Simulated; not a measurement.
# How far is PAW off for ZnSe?

```
Zn Se
1.0
    -0.04251    2.83380    2.83380
     2.83380   -0.04251    2.83380
     2.79129    2.79129    0.00000
Zn Se
1 1
Direct
  0.00000 0.00000 0.00000
  0.75000 0.75000 0.75000
```

Atoms are numbered in the order listed.

The geometry is COD entry 9008857, unchecked; take it as a test cell. The listed cell was then made from it by scaling, straining or moving an atom.

Methods: DFT, PBE, PAW with the program's default frozen-core files, scalar-relativistic; DFT, PBE, all-electron PAW with datasets made for the crystal, scalar-relativistic; DFT, PBE, all-electron LAPW, scalar-relativistic.

For PAW: a Γ-centred 8×8×8 k mesh, Fermi–Dirac smearing of 0.03 eV, cutoff 420 eV, no spin polarisation. The crystal-made all-electron datasets (AE datasets) take a cutoff of 220 eV at this cell. LAPW targets a basis error of 0.25 meV/atom. The runs share mesh, smearing and spin set-up. Plane-wave (PAW) pressures include the program's estimate of the Pulay term.

Stress and pressure are positive in compression.

The change that made this cell: xy engineering shear strain of -3 %.

```tsv
quantity	PAW	AE datasets	LAPW
pressure (GPa)	2.19	2.21	2.21
stress xy (GPa)	1.76	1.76	1.76
force on Zn1, z (eV/Å)	0.172	0.172	0.172
force on Se2, z (eV/Å)	-0.172	-0.172	-0.172
band gap (eV)	1.230	1.233	1.232
```

Timing: 3 timed runs behind this (inputs of 2 atoms) took 4.3 to 31 s of wall time each, on one thread (processor not recorded). The program was a development build.
